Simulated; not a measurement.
# C interstitial in Te2W

Level of theory: DFT PBE+D3(BJ), scalar-relativistic, plane waves, PAW. (420 eV cutoff, 3×3×2 k-mesh, shifted by half a step, Gaussian smearing of 0.01 eV, collinear spin in charge +1, +3 alone)

Host crystal, relaxed:

```xyz
6
Lattice="3.4999 0.0000 0.0000 -1.7499 3.0310 0.0000 0.0000 0.0000 13.7428" Properties=species:S:1:pos:R:3 pbc="T T T"
Te    0.0000    2.0207   12.1327
Te    1.7499    1.0103    1.6101
Te    1.7499    1.0103    5.2613
Te    0.0000    2.0207    8.4816
W     0.0000    2.0207    3.4357
W     1.7499    1.0103   10.3071
```

Supercell of 24 atoms, rows in host cell vectors: -2 0 0; 0 -2 0; 0 0 1. Atoms relax at the host's cell from a start displaced at random by 0.06 Å near the defect, so other minima may exist. The cell is small, so energies carry finite-size errors of tenths of an eV. The host's Kohn–Sham gap is 0.69 eV.

Spin-orbit coupling is left out, which matters for the bands and energies of heavy elements. Starting moments were lost in some runs.

Defect: C interstitial, charge +2.

Command:

```bash
dft run input.yaml --threads 4 --pin off --max-ram 10240MiB --backend cpu --events-out ev --progress --plain --runs-dir out
```

The input:

```yaml
crystal:
  lattice:
    - [-6.9997968384, 0.0, 0.0]
    - [3.4998984192, -6.0620018834, 0.0]
    - [0.0, 0.0, 13.7428122146]
  atoms:
    - { symbol: Te, position: [0.337508165, 0.1625839346, 0.885953773] }
    - { symbol: Te, position: [0.3378138311, 0.6639269567, 0.8858791703] }
    - { symbol: Te, position: [0.8405085302, 0.1582222848, 0.8812818005] }
    - { symbol: Te, position: [0.8341292264, 0.6668810172, 0.8857065043] }
    - { symbol: Te, position: [0.1630442639, 0.3373905209, 0.1134524753] }
    - { symbol: Te, position: [0.167644542, 0.8379542969, 0.1149810239] }
    - { symbol: Te, position: [0.664375078, 0.3396547842, 0.1152078838] }
    - { symbol: Te, position: [0.674280113, 0.8499683768, 0.1149498903] }
    - { symbol: Te, position: [0.1639763373, 0.3402384882, 0.3818346062] }
    - { symbol: Te, position: [0.1642080429, 0.8406944208, 0.3822535899] }
    - { symbol: Te, position: [0.6627573624, 0.3414157584, 0.3823980936] }
    - { symbol: Te, position: [0.664530543, 0.8405735665, 0.3813541466] }
    - { symbol: Te, position: [0.3380460194, 0.1626503509, 0.6173173401] }
    - { symbol: Te, position: [0.3372990958, 0.6638298834, 0.6172804935] }
    - { symbol: Te, position: [0.8381251399, 0.1632638818, 0.6223110519] }
    - { symbol: Te, position: [0.8387950257, 0.6630774796, 0.6174095022] }
    - { symbol: W, position: [0.3307320655, 0.1726890437, 0.2474929659] }
    - { symbol: W, position: [0.3290879682, 0.6743421173, 0.2501875753] }
    - { symbol: W, position: [0.829648504, 0.176167665, 0.2497018261] }
    - { symbol: W, position: [0.8324756723, 0.6731975085, 0.2474726891] }
    - { symbol: W, position: [0.1809217409, 0.3338034537, 0.7519128832] }
    - { symbol: W, position: [0.1714299251, 0.8303281479, 0.7525532706] }
    - { symbol: W, position: [0.6670745977, 0.3335702241, 0.7515765664] }
    - { symbol: W, position: [0.6673673217, 0.8203541988, 0.7516482085] }
    - { symbol: C, position: [-0.0464878389, 0.048327802, 0.0076720319] }
  host:
    lattice:
      - [3.4998984192, 0.0, 0.0]
      - [-1.7499492096, 3.0310009417, 0.0]
      - [0.0, 0.0, 13.7428122146]
    atoms:
      - { symbol: Te, position: [0.3333333333, 0.6666666667, 0.8828370364] }
      - { symbol: Te, position: [0.6666666667, 0.3333333333, 0.1171629636] }
      - { symbol: Te, position: [0.6666666667, 0.3333333333, 0.3828370364] }
      - { symbol: Te, position: [0.3333333333, 0.6666666667, 0.6171629636] }
      - { symbol: W, position: [0.3333333333, 0.6666666667, 0.25] }
      - { symbol: W, position: [0.6666666667, 0.3333333333, 0.75] }
total_charge: 2
basis:
  ecutwfc: 420
  xc_grid: 2
kpoints:
  mp_grid: { grid: [3, 3, 2], shift: [0.0, 0.0, 0.5] }
hamiltonian:
  xc: pbe
  dispersion: d3bj
scf:
  occupations: { method: gaussian, width: 0.01 }
output:
  forces: true
  stress: false
  eigenvalues: true
  charged_corrections:
    defect_position: [0.0, 0.0, 0.0]
    epsilon: [[20.4108, 0.0, 0.0], [0.0, 20.4108, 0.0], [0.0, 0.0, 11.9836]]
  write_density: true
  write_potential: true
  elf: true
  volumetric_format: npy
relax:
  adjacent_minimum: "off"
  f_tol: 0.025
  max_steps: 45
```

From the output:

```
Warning: RAYON_NUM_THREADS=4 ignored (pool sized by the plan → 4); use --threads N
Crystal: 25 atoms, lattice volume = 583.146 Å³
Basis set: ecut = 420 eV, 11415 PW (Γ), exchange–correlation on 96×96×192 points (8 copies of the dense FFT grid, shifted against one another)
Bands: 222, of which v1, the nominal top of the filled ones, is band 185 counted from 1 (184 counted from 0)
Symmetry: 1 space group operations
Space group: P1 (ITA 1), of the structure as read, at distance tolerance 8.4e-5 Å
k-points: 9 of 18 (time reversal used)
relax step   1: F+E_penalty+E_count = -195045.19869082 eV  Δ(F+E_penalty+E_count) = +0.000e0 eV  max|allowed force component| = 5.719e-1 eV/Å  Δτ_max = 0.0000 Å
relax step   2: F+E_penalty+E_count = -195044.95425037 eV  Δ(F+E_penalty+E_count) = +2.444e-1 eV  max|allowed force component| = 1.441e0 eV/Å  Δτ_max = 0.1931 Å
relax step   3: F+E_penalty+E_count = -195045.22711999 eV  Δ(F+E_penalty+E_count) = -2.843e-2 eV  max|allowed force component| = 2.690e-1 eV/Å  Δτ_max = 0.0497 Å
relax step   4: F+E_penalty+E_count = -195045.25145713 eV  Δ(F+E_penalty+E_count) = -2.434e-2 eV  max|allowed force component| = 1.099e-1 eV/Å  Δτ_max = 0.0600 Å
relax step   5: F+E_penalty+E_count = -195045.25600874 eV  Δ(F+E_penalty+E_count) = -4.552e-3 eV  max|allowed force component| = 2.577e-2 eV/Å  Δτ_max = 0.0249 Å
relax step   6: F+E_penalty+E_count = -195045.25649187 eV  Δ(F+E_penalty+E_count) = -4.831e-4 eV  max|allowed force component| = 6.453e-3 eV/Å  Δτ_max = 0.0088 Å
SCF converged after 8 iterations
Free energy (F): -195045.256492 eV
E sigma→0 (E₀):  -195045.256492 eV
Fermi energy:    13.706822 eV
```

The relaxation gained 0.06 eV in 6 steps. It took 4.5 min on 4 threads of Intel(R) Xeon(R) Platinum 8259CL CPU @ 2.50GHz (Skylake/Cascade Lake), with other jobs on the host, peak memory 3 GiB.